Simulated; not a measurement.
What moves the field gradients of ZnSnN2?

Cell of run 1: a computed structure from the Materials Project (it need not be an observed phase), taken as it stands.

Space group Pna2_1 (No. 33); a = 5.8543, b = 6.7375, c = 5.4806 Å.

```csv
site,Wyckoff,site symmetry,x,y,z
Zn,4a,1,0.5831,0.8749,0.9988
Sn,4a,1,0.5884,0.3751,0.9993
N9,4a,1,0.5824,0.3744,0.3784
N13,4a,1,0.5797,0.8758,0.3736
```

One atom of each set is listed.

All runs are DFT with the program (plane waves and PAW, scalar-relativistic unless spin–orbit coupling is named, Γ-centred meshes, Fermi–Dirac smearing where given) in this cell.

Run 1: PBE, atoms as given; 420 eV, 5×4×5 k-points, smearing 0.02 eV.
Run 2: r2SCAN, atoms as given; 500 eV, 5×4×5 k-points, smearing 0.02 eV.
Run 3: PBEsol, atoms as given; 420 eV, 5×4×5 k-points, smearing 0.02 eV.
Run 4: PBE, atoms as given; 300 eV, 5×4×5 k-points, smearing 0.02 eV; this cutoff lies below the one recommended for these PAW files.

(1) What does each run give, and what moves the gradients most?

Results:

(1) 

```json
{"run": "1", "Zn V_zz (η)": "-0.68 (0.67)", "Sn V_zz (η)": "-2.45 (0.09)", "N9 V_zz (η)": "-2.85 (0.82)", "N13 V_zz (η)": "-2.90 (0.76)"}
{"run": "2", "Zn V_zz (η)": "-0.69 (0.64)", "Sn V_zz (η)": "-2.45 (0.11)", "N9 V_zz (η)": "-2.94 (0.81)", "N13 V_zz (η)": "-3.00 (0.75)"}
{"run": "3", "Zn V_zz (η)": "-0.68 (0.70)", "Sn V_zz (η)": "-2.42 (0.10)", "N9 V_zz (η)": "-2.79 (0.82)", "N13 V_zz (η)": "-2.85 (0.77)"}
{"run": "4", "Zn V_zz (η)": "-0.70 (0.67)", "Sn V_zz (η)": "-2.45 (0.09)", "N9 V_zz (η)": "-2.74 (0.83)", "N13 V_zz (η)": "-2.79 (0.76)"}
```

V_zz in 10²¹ V/m². Against run 1, the gradient tensors on these sites move by at most 0.10 in run 2 (N13), 0.06 in run 3 (N9), 0.12 in run 4 (N13). Taken one at a time, the functional (between the two that differ most) moves the tensors on these sites by up to 0.15 (largest principal value of the change, on N13), the cutoff by 0.12 (N13).

Without spin–orbit coupling (the program notes it for Sn) the gradients can shift by some per cent, and by up to a factor of two, as the program warns. With these PAW files V_zz is typically within 2 to 3 % of all-electron values, but misses above 10 % occur on Sn, Zn. In runs 1, 2, 3, 4 the gap is small for the k-mesh or the smearing, and small gradients can still move by 0.1 × 10²¹ V/m² or more.

Cost: 4 timed runs behind this (inputs of 16 atoms) took 86 s to 4.1 min of wall time each, on one thread of Intel Xeon at 2.5 GHz (Skylake/Cascade Lake). Launch command: `dft run input.yaml --threads 1 --pin off --max-ram 3072MiB --backend cpu --events-out ev --progress --plain --runs-dir out`. The hosts were shared with other jobs. The program was a development build.
